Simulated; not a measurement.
## Stress against strain in ScPt$_{3}$

```
CELL_PARAMETERS angstrom
3.95400 0.00000 0.00000
0.00000 3.95400 0.00000
0.00000 0.00000 3.95400
ATOMIC_POSITIONS crystal
Sc 0.00000 0.00000 0.00000
Pt 0.00000 0.50000 0.50000
Pt 0.50000 0.00000 0.50000
Pt 0.50000 0.50000 0.00000
```

Atoms are numbered in the order listed.

The cell is COD entry 1523300, as deposited and not checked against the literature; nothing was relaxed.

Spin polarisation is left out, and whether a magnetic state lies lower isn't shown here.

Spin–orbit coupling is left out, though it moves levels of the heavy atoms by tenths of an eV or more.

Theory: DFT, PBEsol, all-electron LAPW, scalar-relativistic.

Sampling and basis: a Γ-centred 9×9×9 k mesh, Fermi–Dirac smearing of 0.03 eV, basis error target 0.5 meV/atom, no spin polarisation.

The strain is applied along the Cartesian axes of the cell as listed (the other components stay zero). Fractional coordinates are held (clamped ions).

σ is the change of stress from the unstrained cell, whose pressure is -0.26 GPa (positive in compression); in σ tension is positive, so slopes are stress–strain coefficients at that pressure. In a metal the k mesh adds noise.

Only quantities that a quadratic follows smoothly over the whole series are listed; rougher ones are left out.

```tsv
εzz	σzz (GPa)	σxx (GPa)
-0.0200	-7.01	-3.79
-0.0100	-3.45	-1.80
0.0000	0.00	0.00
0.0200	6.25	3.21
```

**Question.** Fit the series and read off the stiffness at zero strain.

**Answer.** Least-squares fits y = p0 + p1 x + p2 x² to the rows give σzz (GPa): p1 = 332, p2 = -910; σxx (GPa): p1 = 175, p2 = -750. So C11 = 332 GPa and C12 = 175 GPa, which gives B = (C11 + 2 C12)/3 = 227 GPa.

**Question.** One run, at εzz = 0.0100, is withheld. Predict its row.

**Answer.** The fits give 3.21, 1.68; the run gave 3.24, 1.66.

Timing: 5 timed runs behind this (inputs of 4 atoms) took 2.9 to 4.5 min of wall time each (median 4.4 min), on one thread of Arm Neoverse V1. Launch command: `dft run input.yaml --threads 1 --pin off --max-ram 4096MiB --backend cpu --events-out ev --progress --plain --runs-dir out`. The hosts were shared, so the times are rough. The program was a development build.
